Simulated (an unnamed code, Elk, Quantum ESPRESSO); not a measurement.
**MgS: programs and potentials compared**

```
S Mg
1.0
     0.00000    2.60165    2.60165
     2.60165    0.00000    2.60165
     2.60165    2.60165    0.00000
S Mg
1 1
Direct
  0.50000 0.50000 0.50000
  0.00000 0.00000 0.00000
```

Alike in all runs: task band structure; functional PBE; k mesh 9 × 9 × 9; occupations fermi-dirac, width 0.05 eV; no spin polarisation; no spin-orbit coupling. Pressure is positive in compression and, in plane waves, holds the error of the finite cutoff. Gaps are the smaller of the mesh's and the band path's.

| program and potentials | plane-wave cutoff (eV) | notes | band gap (eV) | pressure (GPa) |
| --- | --- | --- | --- | --- |
| Elk, all-electron APW+lo | - | - | 2.79 | - |
| unnamed code, all-electron LAPW, scalar-relativistic | - | - | 2.79 | 1.15 |
| Quantum ESPRESSO, PseudoDojo 0.4.1 SR PBE standard | 1143 | - | 2.79 | 1.22 |

All agree on the band gap. The pressure spans 1.15 (unnamed code, all-electron LAPW, scalar-relativistic) to 1.22 GPa (Quantum ESPRESSO, PseudoDojo 0.4.1 SR PBE standard), with all-electron results at 1.15. The paths' points differ, which is worth about 0.01 eV.

The functional is the same throughout but for its coding, so the spread measures potentials, basis and numerics; runs on potential files found faulty are left out.

The pseudopotential run reproduces the all-electron gap of 2.79 eV, so replacing the cores has no visible effect on the band edges. This is plausible chemically: in rocksalt MgS the valence band is mainly S 3p, while the lowest conduction states mix cation and anion character, and neither element has a shallow, partly filled d or f shell that would make the potential hard to transfer.

The shared gap is nevertheless well below the experimental one. That shortfall belongs to the functional, since the Kohn-Sham gap of a semilocal functional lacks the derivative discontinuity, and better potentials or a larger basis would not remove it.

Both computed pressures are positive, so the cell is somewhat smaller than the PBE equilibrium cell, in keeping with that functional's usual tendency to overestimate lattice constants. Given the stiffness of an ionic rocksalt crystal, the difference between 1.15 and 1.22 GPa would shift the equilibrium lattice constant only negligibly. Agreement at a single volume does not, however, test the compressibility.

Wall time with 2 atoms in the input: PBE band structure in the unnamed code, 6.2 s on one thread of AMD EPYC 7R43 (Zen 3). Time covers all that its run computed. The hosts were shared, and the unnamed code was a development build. Quantum ESPRESSO was version 7.5.
